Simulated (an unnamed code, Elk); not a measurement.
## HfTc by two all-electron programs

```yaml
crystal:
  lattice:
    - [3.27000, 0.00000, 0.00000]
    - [0.00000, 3.27000, 0.00000]
    - [0.00000, 0.00000, 3.27000]
  atoms:
    - { symbol: Hf, position: [0.00000, 0.00000, 0.00000] }
    - { symbol: Tc, position: [0.50000, 0.50000, 0.50000] }
```

Atom numbers follow the list: Hf1, Tc2.

The cell is COD entry 1523439, as deposited and not checked against the literature; nothing was relaxed.

Spin polarisation is left out, and whether a magnetic state lies lower isn't shown here.

No spin–orbit coupling, which matters for the heavy atoms here.

All numbers are computed: DFT, PBE, all-electron LAPW, scalar-relativistic (unnamed code); DFT, PBE, all-electron APW+lo, Dirac cores, scalar-relativistic bands (Elk 11.2.3 with local patches).

For LAPW: a Γ-centred 13×13×13 k mesh, Fermi–Dirac smearing of 0.05 eV, basis error target 0.5 meV/atom, no spin polarisation. Elk uses a Γ-centred 9×9×9 k mesh, Fermi–Dirac smearing of 0.0544 eV, R·Kmax = 8 on the mean sphere radius, lmax = 10.

Levels are in eV from the Fermi level of each run, named by the unnamed code's filling and matched by band index.

**Question.** Give the gap or its absence and band levels at some symmetry points as each program finds them.

**Answer.** Gap: none: with an odd electron count and no spin polarisation the bands can't all be full, a metal in this set-up (spin order or a larger cell could open a gap).
| quantity | unnamed code | Elk | difference |
| --- | --- | --- | --- |
| third level below zero at M (0.500, 0.500, 0.000) | -3.902 | -3.861 | +0.041 |
| highest filled level at M (0.500, 0.500, 0.000) | -1.902 | -1.853 | +0.049 |
| lowest empty level at M (0.500, 0.500, 0.000) | 1.749 | 1.808 | +0.059 |
| third empty level at M (0.500, 0.500, 0.000) | 2.047 | 2.094 | +0.047 |
| third level below zero at R (0.500, 0.500, 0.500) | -0.796 | -0.753 | +0.043 |
| lowest empty level at R (0.500, 0.500, 0.500) | 1.837 | 1.885 | +0.048 |
| third empty level at R (0.500, 0.500, 0.500) | 6.983 | 7.127 | +0.144 |
| third level below zero at Γ (0.000, 0.000, 0.000) | -0.207 | -0.164 | +0.043 |
| lowest empty level at Γ (0.000, 0.000, 0.000) | 3.350 | 3.406 | +0.056 |
| third empty level at Γ (0.000, 0.000, 0.000) | 6.636 | 6.755 | +0.119 |

**Question.** How closely do the listed levels (all under 8 eV) agree, and where least?

**Answer.** On average within 65 meV; the largest difference is 144 meV, for the third empty level at R (0.500, 0.500, 0.500). Mesh, smearing or basis can differ between the runs, so the differences give a measure of numerical error and don't rank the programs.

Wall time with 2 atoms in the input: unnamed code, 79 s on one thread of AMD EPYC 7R43 (Zen 3). Some hosts were shared with other jobs. The unnamed code was a development build.
